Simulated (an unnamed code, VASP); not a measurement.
CuO: VASP beside the unnamed code

File INCAR:

```
SYSTEM = CuO
PREC = Accurate
ENCUT = 520
EDIFF = 1E-7
ISMEAR = -1
SIGMA = 0.05
LREAL = .FALSE.
LASPH = .TRUE.
NELM = 80
ALGO = Normal
ISIF = 2
LWAVE = .FALSE.
LCHARG = .FALSE.
GGA = PE
NBANDS = 34
```

File KPOINTS:

```
Automatic mesh
0
G
  7 7 7
  0 0 0
```

POSCAR

```
CuO
1.0
    4.1330104069      0.0000000000      0.0000000000
    0.0000000000      4.1330104069      0.0000000000
    0.0000000000      0.0000000000      3.8615506501
Cu O
3 3
Direct
    0.5000000000      0.0000000000      0.5000000000
    0.0000000000      0.5000000000      0.5000000000
    0.0000000000      0.0000000000      0.0000000000
    0.0000000000      0.0000000000      0.5000000000
    0.5000000000      0.0000000000      0.0000000000
    0.0000000000      0.5000000000      0.0000000000
```

File input.yaml:

```yaml
crystal:
  lattice:
    - [4.1330104069, 0.0, 0.0]
    - [0.0, 4.1330104069, 0.0]
    - [0.0, 0.0, 3.8615506501]
  atoms:
    - { symbol: Cu, position: [0.5, 0.0, 0.5] }
    - { symbol: Cu, position: [0.0, 0.5, 0.5] }
    - { symbol: Cu, position: [0.0, 0.0, 0.0] }
    - { symbol: O, position: [0.0, 0.0, 0.5] }
    - { symbol: O, position: [0.5, 0.0, 0.0] }
    - { symbol: O, position: [0.0, 0.5, 0.0] }
hamiltonian:
  xc: pbe
  pseudopotentials: { kind: paw }
kpoints:
  mp_grid: { grid: [7, 7, 7] }
scf:
  occupations: { method: fermi_dirac, width: 0.05 }
output:
  forces: true
  stress: true
  eigenvalues: true
```

Change from the starting cell: volume scaled by 0.98.

Alike in both runs: task single point; functional PBE; k mesh 7 × 7 × 7; occupations fermi-dirac, width 0.05 eV; no spin polarisation.

|  | VASP | unnamed code |
| --- | --- | --- |
| version | VASP 6.6.1 | unnamed code |
| potentials or method | VASP PAW PBE potentials, release 64 (Cu, O) | unnamed-code PAW |
| plane-wave cutoff (eV) | 520 | 420 |
| valence electrons in the cell | 51 | 75 |

```tsv
	VASP	unnamed code	unnamed code less VASP
gap on the k mesh at the Fermi level (eV)	none	none	-
pressure (GPa)	5.5	4.9	-0.62
largest component of the traceless stress (GPa)	1.39	0.79	-0.605
```

A gap of «none» marks a metal or a gap that the smearing closes. With one functional, cell and mesh, what is left measures potentials, basis and numerics. The two sets of potentials don't hold the same shells in valence.

Caveats: an odd number of electrons without spin polarisation forces a metal; a magnetic or distorted state may lie lower; the run has no spin polarisation; semilocal functionals often make such compounds metallic where correlation or magnetic order opens a gap, which also shifts bond lengths; the pressure holds a Pulay correction of +0.7 GPa for the finite cutoff (unnamed code).

How long it took:

- unnamed code: 1.5 s of wall time on 2 threads of an Intel Xeon 6975P-C (Granite Rapids), started by `dft run input.yaml --threads 2 --pin off --max-ram 5120MiB --backend cpu --events-out ev --progress --plain --runs-dir out`.

Each time is that of a single run on a shared host, so it is rough. A run may also have computed things that aren't shown. The unnamed code was a development build. These times show the scale of the cost.
